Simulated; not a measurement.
**Sn2Ir under changes of volume**

One of the cells (21.217 Å³/atom); the others are scaled copies at fixed shape and fractional positions:

```xyz
3
Lattice="0.0000 3.1690 3.1690 3.1690 0.0000 3.1690 3.1690 3.1690 0.0000" Properties=species:S:1:pos:R:3 pbc="T T T"
Ir    0.0000    0.0000    0.0000
Sn    4.7535    4.7535    4.7535
Sn    1.5845    1.5845    1.5845
```

| Quantity | Value |
| --- | --- |
| Program | unnamed code |
| Functional | PBEsol |
| Potentials or basis | all-electron LAPW, scalar-relativistic |
| Cutoff | 273 eV (chosen from the basis error) |
| Basis error allowed | 0.001 eV/atom |
| k mesh | 7 × 7 × 7 |
| Occupations | fermi-dirac, width 0.05 eV |
| Spin | no spin polarisation |

```tsv
volume (Å³/atom)	energy over the lowest point (meV/atom)	pressure (GPa)
19.944	36.53	9.8
20.368	?	?
20.792	3.78	3.0
21.217	0.00	0.2
21.641	3.09	-2.2
22.065	12.00	-4.3
22.490	25.88	-6.0
```

Problem. What does the run at 20.368 Å³/atom give?

Solution. Energy over the lowest point 15.57 meV/atom; pressure 6.2 GPa.

Worked out: A Birch-Murnaghan fit of order 3 (a polynomial in V^(-2/3)) to the other rows has its minimum at 21.23 Å³/atom with B0 = V·E''(V) = 128 GPa and B' = 6.9. It gives 15.50 meV/atom at 20.368 Å³/atom, against the run's 15.57, and -dE/dV = 6.1 GPa, against 6.2.

Energies are extrapolated to zero smearing.

Run times: 7 timed runs behind this (PBEsol single point; inputs of 3 atoms) needed 11 s of wall time each, on 2 threads of Arm Neoverse V1. Launch command: `dft run input.yaml --threads 2 --pin off --max-ram 8192MiB --backend cpu --events-out ev --progress --plain --runs-dir out`. The hosts were shared, and the program was a development build.
